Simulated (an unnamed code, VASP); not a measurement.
**One calculation of InGaAs2, two programs**

File INCAR:

```
PREC = Accurate
ENCUT = 520
EDIFF = 1E-7
ISMEAR = -1
SIGMA = 0.05
LREAL = False
LASPH = True
NELM = 60
ALGO = Normal
ISIF = 2
LWAVE = False
LCHARG = False
GGA = PE
NBANDS = 26
```

File KPOINTS:

```
regular mesh
0
Gamma
  6 6 5
```

File POSCAR:

```
InGaAs2
1.0
    4.2250012014      0.0000000000      0.0000000000
    0.0000000000      4.2250012014      0.0000000000
    0.0000000000      0.0000000000      5.9621480000
In As Ga
1 2 1
Direct
    0.0012600000      0.0085920000      0.4988470000
    0.0111330000      0.5085470000      0.2272630000
    0.5047000000     -0.0019120000      0.7639480000
    0.5028540000      0.4851790000     -0.0075770000
```

The input input.yaml:

```yaml
crystal:
  lattice:
    - [4.2250012014, 0.0, 0.0]
    - [0.0, 4.2250012014, 0.0]
    - [0.0, 0.0, 5.962148]
  atoms:
    - { symbol: In, position: [0.00126, 0.008592, 0.498847] }
    - { symbol: As, position: [0.011133, 0.508547, 0.227263] }
    - { symbol: As, position: [0.5047, -0.001912, 0.763948] }
    - { symbol: Ga, position: [0.502854, 0.485179, -0.007577] }
hamiltonian:
  xc: pbe
  pseudopotentials: { kind: paw }
kpoints:
  mp_grid: { grid: [6, 6, 5] }
scf:
  occupations: { method: fermi_dirac, width: 0.05 }
output:
  forces: true
  stress: true
  eigenvalues: true
```

Change from the starting cell: atoms moved at random, drawn with an rms of 0.05 Å.

Alike in both runs: task single point; functional PBE; k mesh 6 × 6 × 5; occupations fermi-dirac, width 0.05 eV; no spin polarisation.

|  | VASP | unnamed code |
| --- | --- | --- |
| version | VASP 6.6.1 | unnamed code |
| potentials or method | VASP PAW PBE potentials, release 64 (In_d, As, Ga_d) | unnamed-code PAW |
| plane-wave cutoff (eV) | 520 | 420 |
| valence electrons in the cell | 36 | 56 |

```tsv
	VASP	unnamed code	unnamed code less VASP
gap on the k mesh at the Fermi level (eV)	none	none	-
pressure (GPa)	0.1	0.0	-0.10
largest component of the traceless stress (GPa)	0.43	0.42	-0.005
rms of the force components (eV/Å)	0.204	0.202	-0.0015
```

Atom by atom the forces differ by 0.003 eV/Å (rms over components). A gap of «none» marks a metal or a gap that the smearing closes. The two sets of potentials don't hold the same shells in valence.

How long it took:

- unnamed code: 6.5 s of wall time on 2 threads of an Intel Xeon Platinum 8581C (Emerald Rapids), started by `dft run input.yaml --threads 2 --pin off --max-ram 5120MiB --backend cpu --events-out ev --progress --plain --runs-dir out`.

Each run was timed once on a shared host, so it is rough. A time includes anything else that the run computed. The unnamed code was a development build.
